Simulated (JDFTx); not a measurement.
**TaRu under changes of volume**

One of the cells (15.794 Å³/atom); the others are scaled copies at fixed shape and fractional positions:

```
Ta Ru
1.0
     3.05300    0.00000    0.00000
     0.00000    3.05300    0.00000
     0.00000    0.00000    3.38900
Ta Ru
1 1
Direct
  0.50000 0.50000 0.50000
  0.00000 0.00000 0.00000
```

| Item | Value |
| --- | --- |
| Program | JDFTx 1.7.0 (patched build) |
| Functional | PBE |
| Potentials or basis | PseudoDojo-SR-PBE-0.5-standard with smoothed tails |
| Cutoff | 1143 eV |
| Density cutoff | 9143 eV |
| k mesh | 9 × 9 × 8 |
| Occupations | fermi-dirac, width 0.05 eV |
| Spin | no spin polarisation |

```tsv
volume (Å³/atom)	energy over the lowest point (meV/atom)	pressure (GPa)
14.846	74.46	22.2
15.162	37.60	15.3
15.478	13.74	9.0
15.794	1.59	3.4
16.110	0.00	-1.7
16.426	?	?
16.742	24.40	-10.4
```

Question: What does the run at 16.426 Å³/atom give?

Answer: Energy over the lowest point 7.91 meV/atom; pressure -6.3 GPa.

Worked out: A Birch-Murnaghan fit of order 3 (a polynomial in V^(-2/3)) to the other rows has its minimum at 16.00 Å³/atom with B0 = V·E''(V) = 253 GPa and B' = 4.3 at fixed shape and positions, which overstates the stiffness. It gives 7.91 meV/atom at 16.426 Å³/atom, against the run's 7.91, and -dE/dV = -6.3 GPa, against -6.3.

Energies are extrapolated to zero smearing.

Time and hardware: 7 timed runs behind this (PBE equation of state; inputs of 2 atoms) needed 3.1 to 3.8 min of wall time each (median 3.5 min), on one thread of Arm Neoverse V1. Launch command: `jdftx -c 1 -i TaRu.in -o TaRu.out`. The hosts were shared, so the times are rough.
